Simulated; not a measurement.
## Notes on Mo₂N

```xyz
6
Lattice="0.0000 4.2668 0.0000 4.2668 0.0000 0.0000 2.1334 2.1334 -4.0636" Properties=species:S:1:pos:R:3 pbc="T T T"
Mo    2.1334    2.1334   -1.9668
Mo    4.2668    2.1334   -3.9986
Mo    4.2668    2.1334   -0.0650
Mo    4.2668    4.2668   -2.0968
N     0.0000    0.0000    0.0000
N     2.1334    4.2668   -2.0318
```

Level: PBE, no spin polarisation; 420 eV; 9×9×9 Γ-centred mesh; cold occupations (width 0.1689 eV); the program, fixed geometry.

Task: Where is the largest force?

Result: The largest is on Mo4 (and as large on other atoms): 0.13 eV/Å, components (0.00, 0.00, -0.13). It makes 180° with the line to a nearest neighbour, N5 at 2.10 Å, pointing away from it.

Task: What do density and ELF say about some of the short contacts?

Result: Mo–N at 2.10 Å: least valence density 0.69 e/Å³ and ELF 0.26 there. These are pseudo-fields; inside the PAW spheres they differ from the all-electron ones.

Task: Is there a gap?

Result: It is a metal, with about 4.1 states/eV a cell as the mean within 0.25 eV of the Fermi level, mostly Mo d (90 %).

Task: What is the formation energy?

Result: -0.26 eV an atom against the elements' usual phases (free molecules for gases, crystals otherwise, with no correction for O₂ or N₂), so it is bound against them; other compounds may still compete. Relaxing would lower it.

Task: How is the charge shared?

Result: Bader charges in e: Mo +0.76, N -1.52. In the mean Mo gives up most and N takes most.

Task: What does the stress say?

Result: The pressure is -4.6 GPa (compression positive), so with the atoms held at these fractions the cell would first shrink.

Origin: a database entry at a rescaled volume. Caveats: many states at the Fermi level without spin polarisation, so a magnetic state may lie lower; wide smearing.

Run time: the run behind this (6 atoms in its input) needed 68 s (wall time) on one thread (processor not recorded). The program was a development build.
